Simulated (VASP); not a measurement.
A run of VASP 6.6.1 is set up as follows.

Contents of INCAR:

```
  ALGO = Normal
  EDIFF = 1E-6
  ENCUT = 520
  GGA = PE
  ISIF = 2
  ISMEAR = -1
  LASPH = True
  LCHARG = False
  LREAL = False
  LWAVE = False
  NBANDS = 20
  NELM = 60
  PREC = Accurate
  SIGMA = 0.1
```

Contents of KPOINTS:

```
k-points
0
Gamma
  12 12 12
```

Contents of POSCAR:

```
LuH2
1.0
    0.0000000000      2.5099261082      2.5099261082
    2.5099261082      0.0000000000      2.5099261082
    2.5099261082      2.5099261082      0.0000000000
Lu H
1 2
Direct
    0.0000000000      0.0000000000      0.0000000000
    0.2500000000      0.2500000000      0.2500000000
    0.7500000000      0.7500000000      0.7500000000
```

Potentials or basis: VASP PAW PBE potentials, release 64 (Lu, H).

Launch:

```bash
$ cat potpaw_PBE.64/Lu/POTCAR potpaw_PBE.64/H/POTCAR > POTCAR
$ mpirun -np 1 vasp_std > vasp.out
```

**Question.** What does it give for the pressure?

**Answer.** 0.2 GPa.

**Question.** What does it give for the band gap on the k mesh?

**Answer.** None (metal or under the smearing width).

Spin-orbit coupling is left out, which matters for the levels of Lu.

Cost: the PBE single point behind this (3 atoms in its input) took 31 s (wall time) on one MPI rank of Intel Xeon Platinum 8559C (Emerald Rapids). The host was shared, so the time is rough.
